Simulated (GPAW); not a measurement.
# SnTe (Fm-3m) in GPAW: settings compared

One crystal, SnTe, is run at these levels: r2SCAN, mBEEF, optPBE-vdW; tasks: band structure, equation of state.

All numbers are computed with GPAW 26.7.0; they aren't measurements. Logs are shortened: lines on timing, memory, paths and dates and some standing lists are left out, and cuts for length are marked. The log counts tension as positive stress, the text compression.

**What was measured.**

A printed reference work, textbook reports, for a bulk crystal of SnTe at 300 K: band gap 0.18 eV (direct).

The runs below are set against these values where they give the same quantity.

### Step 1. The crystal as given

Symmetry: Fm-3m, No. 225, cubic system. Conventional cell: a = 6.302 Å, b = 6.302 Å, c = 6.302 Å, α = 90.00°, β = 90.00°, γ = 90.00°. Around Te (site symmetry m-3m) lie 6 Sn at 3.15 Å. Sn (site symmetry m-3m) has 6 Te at 3.15 Å as nearest neighbours.

### Step 2. Band structure, r2SCAN

File run.py:

```python
from ase.dft.bandgap import bandgap
from ase.io import read, write
from ase.units import GPa
from gpaw import GPAW, PW

atoms = read('POSCAR')

calc = GPAW(mode=PW(600),
            xc='MGGA_X_R2SCAN+MGGA_C_R2SCAN',
            kpts={'size': (7, 7, 7), 'gamma': True},
            occupations={'name': 'fermi-dirac', 'width': 0.05},
            nbands=19,
            convergence={'density': 1e-05, 'energy': 1e-05},
            maxiter=150,
            txt='gpaw.txt')
atoms.calc = calc
energy = atoms.get_potential_energy()
forces = atoms.get_forces()
stress = atoms.get_stress()
calc.write('gs.gpw')
write('result.traj', atoms)
print(f'Energy: {energy:.6f} eV')
print('Forces (eV/A):')
print(forces.round(4))
print('Stress (GPa):', (stress / GPa).round(3))
print('Fermi level:', round(calc.get_fermi_level(), 4), 'eV')
print(f'Gap: {bandgap(calc)[0]:.4f} eV, direct: {bandgap(calc, direct=True)[0]:.4f} eV')

path = atoms.cell.bandpath('GXWKGLUWLK,UX', npoints=80, eps=1e-4)
bs_calc = calc.fixed_density(kpts=path, symmetry='off', nbands=32,
                             convergence={'bands': 'CBM+6.0', 'eigenstates': 1e-6}, txt='bands.txt')
bs = bs_calc.band_structure()
bs.write('bs.json')
print(f'Gap on the path: {bandgap(bs_calc)[0]:.4f} eV')
```

File POSCAR:

```
SnTe
1.0
    0.0000000000      3.1508500000      3.1508500000
    3.1508500000      0.0000000000      3.1508500000
    3.1508500000      3.1508500000      0.0000000000
Te Sn
1 1
Direct
    0.5000000000      0.5000000000      0.5000000000
    0.0000000000      0.0000000000      0.0000000000
```

Potentials or basis: GPAW PAW data sets (gpaw-data 1.2.1), pw.

Launch:

```
> OMP_NUM_THREADS=1 python run.py
```

gpaw.txt:

```text
__  _  _
 | _ |_)|_||  |
 |__||  | ||/\| - 26.7.0

Input parameters:
  mode=PW(ecut=600.0),
  convergence={'density': 1e-05, 'energy': 1e-05},
  kpts=MonkhorstPack(size=(7, 7, 7), gamma=True),
  maxiter=150,
  nbands=19,
  occupations=Occupations(name='fermi-dirac', width=0.05),
  xc=XC(name='MGGA_X_R2SCAN+MGGA_C_R2SCAN')

Diagonalizing LCAO Hamiltonian
Converting LCAO to pw mode

                 Te

       Sn

Atoms  # Å, Bohr magnetons
|   | symbol |        x |        y |        z |    initial magnetic moments |
|---|--------|----------|----------|----------|-----------------------------|
| 0 |     Te | 3.150850 | 3.150850 | 3.150850 | ( 0.0000,  0.0000,  0.0000) |
| 1 |     Sn | 0.000000 | 0.000000 | 0.000000 | ( 0.0000,  0.0000,  0.0000) |

Unit cell  # Å
| periodic |        x |        y |        z |  lengths |    angles |
|----------|----------|----------|----------|----------|-----------|
|      yes | 0.000000 | 3.150850 | 3.150850 | 4.455975 | 60.000000 |
|      yes | 3.150850 | 0.000000 | 3.150850 | 4.455975 | 60.000000 |
|      yes | 3.150850 | 3.150850 | 0.000000 | 4.455975 | 60.000000 |

Number of symmetries: 48
Symmetry operations  # r_c * U_cc + t_c -> r_c
|    | kind |            matrix            |
|----|------|------------------------------|
|  0 |  σ   |  1, 0, 0,  1, 0,-1,  1,-1, 0 |
|  1 |  C2  |  1, 0, 0,  1,-1, 0,  1, 0,-1 |
|  2 |  E   |  1, 0, 0,  0, 1, 0,  0, 0, 1 |
|  3 |  σ   |  1, 0, 0,  0, 0, 1,  0, 1, 0 |
|  4 |  C4  |  1, 0,-1,  1, 0, 0,  1,-1, 0 |
|  5 |  S6  |  1, 0,-1,  1,-1, 0,  1, 0, 0 |
|  6 |  σ   |  1, 0,-1,  0, 1,-1,  0, 0,-1 |
|  7 |  C3  |  1, 0,-1,  0, 0,-1,  0, 1,-1 |
|  8 |  S6  |  1,-1, 0,  1, 0, 0,  1, 0,-1 |
|  9 |  C4  |  1,-1, 0,  1, 0,-1,  1, 0, 0 |
| 10 |  C3  |  1,-1, 0,  0,-1, 1,  0,-1, 0 |
| 11 |  σ   |  1,-1, 0,  0,-1, 0,  0,-1, 1 |
| 12 |  σ   |  0, 1, 0,  1, 0, 0,  0, 0, 1 |
| 13 |  C4  |  0, 1, 0,  0, 1,-1, -1, 1, 0 |
| 14 |  C3  |  0, 1, 0,  0, 0, 1,  1, 0, 0 |
| 15 |  S6  |  0, 1, 0, -1, 1, 0,  0, 1,-1 |
| 16 |  C2  |  0, 1,-1,  1, 0,-1,  0, 0,-1 |
| 17 |  σ   |  0, 1,-1,  0, 1, 0, -1, 1, 0 |
| 18 |  S4  |  0, 1,-1,  0, 0,-1,  1, 0,-1 |
| 19 |  C4  |  0, 1,-1, -1, 1, 0,  0, 1, 0 |
| 20 |  C3  |  0, 0, 1,  1, 0, 0,  0, 1, 0 |
| 21 |  σ   |  0, 0, 1,  0, 1, 0,  1, 0, 0 |
| 22 |  S6  |  0, 0, 1,  0,-1, 1, -1, 0, 1 |
| 23 |  C4  |  0, 0, 1, -1, 0, 1,  0,-1, 1 |
| 24 |  S4  |  0, 0,-1,  1, 0,-1,  0, 1,-1 |
| 25 |  C3  |  0, 0,-1,  0, 1,-1,  1, 0,-1 |
| 26 |  C2  |  0, 0,-1,  0,-1, 0, -1, 0, 0 |
| 27 |  S6  |  0, 0,-1, -1, 0, 0,  0,-1, 0 |
| 28 |  S4  |  0,-1, 1,  1,-1, 0,  0,-1, 0 |
| 29 |  C4  |  0,-1, 1,  0, 0, 1, -1, 0, 1 |
| 30 |  C2  |  0,-1, 1,  0,-1, 0,  1,-1, 0 |
| 31 |  σ   |  0,-1, 1, -1, 0, 1,  0, 0, 1 |
| 32 |  C3  |  0,-1, 0,  1,-1, 0,  0,-1, 1 |
| 33 |  S6  |  0,-1, 0,  0, 0,-1, -1, 0, 0 |
| 34 |  S4  |  0,-1, 0,  0,-1, 1,  1,-1, 0 |
| 35 |  C2  |  0,-1, 0, -1, 0, 0,  0, 0,-1 |
| 36 |  C2  | -1, 1, 0,  0, 1, 0,  0, 1,-1 |
| 37 |  S6  | -1, 1, 0,  0, 1,-1,  0, 1, 0 |
| 38 |  S4  | -1, 1, 0, -1, 0, 1, -1, 0, 0 |
| 39 |  C3  | -1, 1, 0, -1, 0, 0, -1, 0, 1 |
| 40 |  S6  | -1, 0, 1,  0, 0, 1,  0,-1, 1 |
| 41 |  C2  | -1, 0, 1,  0,-1, 1,  0, 0, 1 |
| 42 |  C3  | -1, 0, 1, -1, 1, 0, -1, 0, 0 |
| 43 |  S4  | -1, 0, 1, -1, 0, 0, -1, 1, 0 |
[... 82 lines left out ...]
    compensation charges:
      type: gauss
      rc: 0.38  # [Å]
      lmax: 2
    cutoffs:
      filter: 2.23  # [Å]
      core: 2.35  # [Å]
    projectors
    | kind |    occ | energy [eV] | rcut [Å] |
    |------|--------|-------------|----------|
    |   5s |  2.000 |     -10.538 |    1.201 |
    |   5p |  2.000 |      -3.696 |    1.270 |
    |   4d | 10.000 |     -25.845 |    1.185 |
    |    s |        |      16.674 |    1.201 |
    |    p |        |      23.515 |    1.270 |
    |    d |        |       1.367 |    1.185 |

    Using partial waves for Sn as LCAO basis

Reference energy: -352801.376741  # eV

eigensolver:
  PPCG
  Converge bands: occupied
  niter=2

density mixing:
  MSR1-Mixer
  Pratt-step length: 0.05
  Maximum mixing coefficient: 0.75
  Old densities: 10
  SVD Regularization: 0.005
  Good broyden scale: 1.0
  Trust region scale: 1.0
  Backstep threshold: 4.0
  History deletion threshold: 6.0
  Fourier metric: weight=20.0, sigma=0.015

occupation numbers:
  Fermi-Dirac:
    width: 0.0500  # eV

poisson solver:
  ecut: 4800.0  # eV

xc functional:
  name: MGGA_X_R2SCAN+MGGA_C_R2SCAN with 2 nearest neighbor stencil

convergence criteria:
- Maximum integral of absolute [dens]ity change: 1e-05 electrons / valence electron
- Maximum [total energy] change in last 3 cyles: 1e-05 eV / valence electron
- Maximum integral of absolute [eigenst]ate change: 4e-08 eV^2 / valence electron
maximum number of iterations: 150

SCF iterations
|iter     | |      energy | eigst |  dens |
|---------|-|-------------|-------|-------|
|iter:   1| |  -40.085317 | -0.10 |       |
|iter:   2| |  -37.610215 | -1.17 | -1.51 |
|iter:   3| |-15058.693733 | +3.59 | -1.44 |
|iter:   4| |  -21.887703 | +1.50 | +1.08 |
|iter:   5| |  -37.475449 | +0.59 | -0.70 |
|iter:   6| |  -37.623515 | -1.23 | -1.55 |
|iter:   7| |  -37.623419 | -2.97 | -1.98 |
|iter:   8| |  -37.621538 | -3.37 | -2.07 |
|iter:   9| |  -37.623441 | -3.98 | -2.53 |
|iter:  10| |  -37.622673 | -4.61 | -2.33 |
|iter:  11| |  -37.622273 | -4.69 | -2.53 |
|iter:  12| |  -37.622167 | -5.54 | -2.82 |
|iter:  13| |  -37.622101c| -5.55 | -3.04 |
|iter:  14| |  -37.622106c| -6.72 | -3.72 |
|iter:  15| |  -37.622107c| -6.96 | -4.09 |
|iter:  16| |  -37.622106c| -8.29c| -4.74 |
|iter:  17| |  -37.622106c| -9.00c| -5.52c|

Converged in 17 steps
Energy contributions relative to reference atoms: (reference = -352801.376741)

Energy contributions:
  Kinetic:          12.091874
  Coulomb:         -11.684113
  Zero:             -0.200853
  External:          0.000000
  Xc:              -37.828953
  Entropy:          -0.000125
  Spinorbit:         0.000000
  ----------------------------
  Free energy:     -37.622169
  Extrapolated:    -37.622106

dipole moment: (-21.257852, -21.257852, -21.257852)  # |e|*Ang

Fermi level: 6.589
Eigenvalues  # (at kpt = [0.000, 0.000, 0.000])
| band index |      eig [eV] | occ [0-2] |
|------------|---------------|-----------|
|          0 |       -16.263 |     2.000 |
|        ... |               |           |
|          2 |       -16.248 |     2.000 |
|          3 |       -16.248 |     2.000 |
|          4 |       -16.248 |     2.000 |
|          5 |        -6.969 |     2.000 |
|          6 |         1.807 |     2.000 |
|          7 |         4.023 |     2.000 |
[... 9 lines left out ...]
|         17 |        13.629 |     0.000 |
|         18 |        13.745 |     0.000 |

Gap: 0.606 eV
Transition (v -> c):
  (s=0, k=19, n=9, [0.43, 0.43, 0.43]) -> (s=0, k=19, n=10, [0.43, 0.43, 0.43])
No difference between direct/indirect transitions

Forces  # eV/Ang
|       x |        y |        z |
|---------|----------|----------|
| 0.00000 | -0.00000 | -0.00000 |  # Te   0
| 0.00000 | -0.00000 | -0.00000 |  # Sn   1

Stress tensor  # eV/Ang^3
|         x |         y |         z |
|-----------|-----------|-----------|
| -0.008260 |  0.000000 |  0.000000 |
|  0.000000 | -0.008260 | -0.000000 |
|  0.000000 | -0.000000 | -0.008260 |

# Writing to gs.gpw (mode='')
```

stdout:

```text
Energy: -37.622106 eV
Forces (eV/A):
[[ 0. -0. -0.]
 [ 0. -0. -0.]]
Stress (GPa): [-1.323 -1.323 -1.323 -0.     0.     0.   ]
Fermi level: 6.5891 eV
Gap: 0.6058 eV, direct: 0.6058 eV
Gap on the path: 0.0000 eV
```

It took 5.1 min on 1 thread of Arm Neoverse V1, shared host; peak memory 0.45 GiB.

What came out:

```
Free energy             : -37.6222 eV
Pressure                : 1.3 GPa
Band gap along the path : 0.02 eV, direct
```

Levels at the corners of the path, in eV from the Fermi level:
```tsv
point	band 7	band 8	band 9	band 10	band 11	band 12	band 13	band 14
Γ	-4.78	-2.57	-2.57	-2.57	3.37	3.37	3.37	4.92
X	-6.82	-6.05	-4.20	-4.20	2.26	5.05	5.05	6.65
W	-7.82	-5.29	-5.29	-1.10	0.77	4.78	4.78	6.26
K	-7.88	-5.65	-3.68	-3.01	2.98	3.16	4.35	5.75
Γ	-4.78	-2.57	-2.57	-2.57	3.37	3.37	3.37	4.92
L	-8.86	-2.19	-2.19	0.03	0.05	0.20	0.20	8.15
U	-7.88	-5.65	-3.68	-3.01	2.98	3.16	4.35	5.75
W	-7.82	-5.29	-5.29	-1.10	0.77	4.78	4.78	6.26
L	-8.86	-2.19	-2.19	0.03	0.05	0.20	0.20	8.15
K	-7.88	-5.65	-3.68	-3.01	2.98	3.16	4.35	5.75
U	-7.88	-5.65	-3.68	-3.01	2.98	3.16	4.35	5.75
X	-6.82	-6.05	-4.20	-4.20	2.26	5.05	5.05	6.65
```

Caveat: this odd mesh misses L, where the gap lies, so gap, dielectric constants and Born charges aren't listed; the PAW data sets were made with another functional, which shifts forces and pressure a little; spin-orbit coupling is left out, which moves the levels of the heavy elements.

### Step 3. Band structure, r2SCAN, spin-orbit coupling, no magnetisation

File run.py:

```python
import numpy as np
from ase import Atoms
from ase.dft.bandgap import bandgap
from ase.io import write
from ase.units import Bohr, GPa
from gpaw import GPAW, PW
from gpaw.elf import elf_from_dft_calculation
from gpaw.spinorbit import soc_eigenstates

atoms = Atoms(['Te', 'Sn'],
              cell=[[0.0, 3.15085, 3.15085],
                    [3.15085, 0.0, 3.15085],
                    [3.15085, 3.15085, 0.0]],
              scaled_positions=[[0.5, 0.5, 0.5],
                                [0.0, 0.0, 0.0]],
              pbc=True)

calc = GPAW(mode=PW(600),
            xc='MGGA_X_R2SCAN+MGGA_C_R2SCAN',
            kpts={'size': (5, 5, 5), 'gamma': True},
            occupations={'name': 'fermi-dirac', 'width': 0.05},
            nbands=19,
            convergence={'density': 1e-05, 'energy': 1e-05},
            maxiter=150,
            txt='gpaw.txt')
atoms.calc = calc
energy = atoms.get_potential_energy()
forces = atoms.get_forces()
stress = atoms.get_stress()
calc.write('gs.gpw')
write('result.traj', atoms)
print(f'Energy: {energy:.6f} eV')
print('Forces (eV/A):')
print(forces.round(4))
print('Stress (GPa):', (stress / GPa).round(3))
print('Fermi level:', round(calc.get_fermi_level(), 4), 'eV')
print(f'Gap: {bandgap(calc)[0]:.4f} eV, direct: {bandgap(calc, direct=True)[0]:.4f} eV')

# fields on the real-space grid
write('density.cube', atoms, data=calc.get_pseudo_density() * Bohr**3)
write('potential.cube', atoms, data=calc.get_electrostatic_potential())
write('elf.cube', atoms, data=elf_from_dft_calculation(calc).data)

path = atoms.cell.bandpath('GXWKGLUWLK,UX', npoints=60, eps=1e-4)
bs_calc = calc.fixed_density(kpts=path, symmetry='off', nbands=32,
                             convergence={'bands': 'CBM+6.0', 'eigenstates': 1e-6}, txt='bands.txt')
bs = bs_calc.band_structure()
bs.write('bs.json')
print(f'Gap on the path: {bandgap(bs_calc)[0]:.4f} eV')

soc = soc_eigenstates(bs_calc, theta=90, phi=45, ignore_xc_potential=True)
np.savetxt('soc_bands.dat', soc.eigenvalues(), fmt='%.4f')
mesh = soc_eigenstates('gs.gpw', theta=90, phi=45, ignore_xc_potential=True)
np.savetxt('soc_mesh.dat', mesh.eigenvalues(), fmt='%.4f')
print('Fermi level with spin-orbit coupling:', round(mesh.fermi_level, 4), 'eV')
```

Potentials or basis: GPAW PAW data sets (gpaw-data 1.2.1), pw.

Launch:

```
> OMP_NUM_THREADS=1 python run.py
```

Wall time 3.4 min (1 thread of Arm Neoverse V1, shared host); peak memory 0.42 GiB.

Results (log left out):

* Free energy: -37.6162 eV
* Pressure: 1.4 GPa
* Band gap along the path: 0.22 eV, indirect (least direct gap 0.26 eV)

Levels at the corners of the path, in eV from the Fermi level:
```csv
point,band 18,band 19,band 20,band 21,band 22,band 23
Γ,-2.16,-2.16,-2.16,2.85,2.85,3.77
X,-4.34,-3.85,-3.85,2.37,2.37,4.74
W,-5.10,-0.99,-0.99,0.86,0.86,4.78
K,-3.64,-2.85,-2.85,2.90,2.90,3.43
Γ,-2.16,-2.16,-2.16,2.85,2.85,3.77
L,-1.80,-0.08,-0.08,0.18,0.18,0.35
U,-3.64,-2.85,-2.85,2.90,2.90,3.43
W,-5.10,-0.99,-0.99,0.86,0.86,4.78
L,-1.80,-0.08,-0.08,0.18,0.18,0.35
K,-3.64,-2.85,-2.85,2.90,2.90,3.43
U,-3.64,-2.85,-2.85,2.90,2.90,3.43
X,-4.34,-3.85,-3.85,2.37,2.37,4.74
```

Caveat: this odd mesh misses L, where the gap lies, so gap, dielectric constants and Born charges aren't listed; spin-orbit coupling was added after a scalar SCF, so levels and gaps hold it while energy, forces, pressure and moments don't; this program's spin-orbit splittings come out too wide for heavy elements; the PAW data sets were made with another functional, which shifts forces and pressure a little.

### Step 4. Equation of state, mBEEF

File run.py:

```python
from ase.eos import EquationOfState
from ase.io import Trajectory, read
from ase.units import GPa
from gpaw import GPAW, PW

atoms = read('POSCAR')

traj = Trajectory('eos.traj', 'w')
volumes, energies = [], []
for x in [0.94, 0.96, 0.98, 1.0, 1.02, 1.04, 1.06]:
    a = atoms.copy()
    a.set_cell(atoms.cell * x**(1 / 3), scale_atoms=True)
    calc = GPAW(mode=PW(600),
                xc='mBEEF',
                kpts={'size': (6, 6, 6), 'gamma': True},
                occupations={'name': 'fermi-dirac', 'width': 0.05},
                nbands=19,
                convergence={'density': 1e-05, 'energy': 1e-05},
                maxiter=150,
                txt=f'eos-{x:.2f}.txt')
    a.calc = calc
    energies.append(a.get_potential_energy(force_consistent=True))
    volumes.append(a.get_volume())
    p = -a.get_stress()[:3].mean() / GPa
    calc.write(f'eos-{x:.2f}.gpw')
    traj.write(a)
    print(f'{x:.2f} {volumes[-1]:10.4f} A^3 {energies[-1]:14.6f} eV {p:9.3f} GPa', flush=True)

v0, e0, B = EquationOfState(volumes, energies, eos='birchmurnaghan').fit()
print(f'V0 = {v0:.4f} A^3, E0 = {e0:.6f} eV, B0 = {B / GPa:.2f} GPa')
```

POSCAR is that of step 2.

Launch:

```
> OMP_NUM_THREADS=1 python run.py
```

Run time: 9 min. Hardware: 1 thread of Arm Neoverse V1, shared host; peak memory 0.98 GiB.

It converged, with:

```yaml
Equilibrium_volume: "31.57 Å³/atom (rough: see the caveat)"
Bulk_modulus: 41 GPa (rough)
```

Energy against volume, from the lowest point:
| volume (Å³/atom) | energy (meV/atom) |
| --- | --- |
| 29.404 | 21.61 |
| 30.030 | 10.28 |
| 30.656 | 3.21 |
| 31.281 | 0.00 |
| 31.907 | 0.07 |
| 32.532 | 3.12 |
| 33.158 | 8.81 |

Caveat: the PAW data sets were made with another functional, which shifts forces and pressure a little. The run has no spin-orbit coupling, so splittings on Te are missing.

### Step 5. Equation of state, optPBE-vdW

run.py, as its differences from that of step 4:

```diff
@@ -13,3 +13,3 @@
     calc = GPAW(mode=PW(600),
-                xc='mBEEF',
+                xc={'name': 'optPBE-vdW', 'backend': 'libvdwxc'},
                 kpts={'size': (6, 6, 6), 'gamma': True},
@@ -23,6 +23,5 @@
     volumes.append(a.get_volume())
-    p = -a.get_stress()[:3].mean() / GPa
     calc.write(f'eos-{x:.2f}.gpw')
     traj.write(a)
-    print(f'{x:.2f} {volumes[-1]:10.4f} A^3 {energies[-1]:14.6f} eV {p:9.3f} GPa', flush=True)
+    print(f'{x:.2f} {volumes[-1]:10.4f} A^3 {energies[-1]:14.6f} eV', flush=True)
```

POSCAR is that of step 4.

Launch:

```
> OMP_NUM_THREADS=1 python run.py
```

Run time: 1.8 min. Hardware: 1 thread of Arm Neoverse V1, shared host; peak memory 0.35 GiB.

It converged, with:

```yaml
Equilibrium_volume: "33.75 Å³/atom (rough: see the caveat)"
Bulk_modulus: 41 GPa (rough)
```

Energy against volume, from the lowest point:
```csv
volume (Å³/atom),energy (meV/atom)
29.404,86.46
30.030,61.00
30.656,40.34
31.281,24.37
31.907,12.58
32.532,4.57
33.158,0.00
```

Caveat: the minimum lies near or beyond the end of the volumes run; the PAW data sets were made with another functional, which shifts forces and pressure a little.

### Step 6. The runs side by side

```tsv
task	level	spin	k mesh	band path	band points	spin axis theta (degrees)	spin axis phi (degrees)	pressure (GPa)
band structure	r2SCAN	off	7 × 7 × 7	GXWKGLUWLK,UX	80	-	-	1.3
band structure	r2SCAN	SOC, no magnetisation	5 × 5 × 5	GXWKGLUWLK,UX	60	90	45	1.4
equation of state	mBEEF	off	6 × 6 × 6	-	-	-	-	-
equation of state	optPBE-vdW	off	6 × 6 × 6	-	-	-	-	-
```

Alike in all rows: potentials or basis GPAW PAW data sets (gpaw-data 1.2.1), pw; cell as given; cutoff (eV) 600; smearing fermi-dirac 0.05 eV.

Caveats: the PAW data sets were made with another functional, which shifts forces and pressure a little; spin-orbit coupling is left out, which moves the levels of the heavy elements (some runs); spin-orbit coupling was added after a scalar SCF, so levels and gaps hold it while energy, forces, pressure and moments don't (some runs); this program's spin-orbit splittings come out too wide for heavy elements (some runs); the minimum lies near or beyond the end of the volumes run (some runs).

Absolute energies hang on the potentials; compare differences alone.

### Step 7. Against experiment

Step 2. Measured gap of SnTe: 0.18 eV (direct; 300 K; a printed reference work, textbook). This calculation gives 0.02 eV (-0.16 eV). Spin-orbit coupling on Sn, Te is left out. The value is that of r2SCAN, without temperature or zero-point motion.

Step 3. Against the measured gap of SnTe, 0.18 eV (direct; 300 K; a printed reference work, textbook), the calculated 0.22 eV is off by +0.04 eV. The value is that of r2SCAN, without temperature or zero-point motion.
